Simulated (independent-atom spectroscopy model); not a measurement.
Simulated characterisation of ScSiAu

Density 8.587 g/cm³ (from a cell in the Crystallography Open Database); formula mass 270 g/mol; mass fractions Sc 16.6 %, Si 10.4 %, Au 73.0 %.

**Ion backscattering.** Simulated ion backscattering from a thin film (Rutherford cross sections with L'Ecuyer screening, mean atomic weights, no energy loss or resonances); ideal resolution, and atoms about as light as the ion give no peak.

Conditions: 0.3 MeV ¹H ions, scattering angle 170°.

```tsv
energy (keV)	assignment	relative intensity	kinematic factor	cross section (b/sr)
260.2	Si	3.3	0.8672	2.84
274.5	Sc	7.4	0.9149	6.38
294.0	Au	100.0	0.9799	86.2
```

**Neutron scattering length density.** Computed from tabulated neutron scattering lengths and cross sections; absorption goes as the wavelength, and magnetic scattering is left out.

Wavelength 6 Å.

```
Scattering length density                                : 4.62 × 10⁻⁶ Å⁻²
Absorption coefficient                                   : 8.07 cm⁻¹
Incoherent coefficient                                   : 0.0944 cm⁻¹
N × coherent cross section (no crystal structure)        : 0.545 cm⁻¹
1/e length, absorption and incoherent                    : 1.23 mm
X-ray scattering length density at Cu Kα (rₑNΣf₁, Henke) : 59.6 × 10⁻⁶ Å⁻²
```
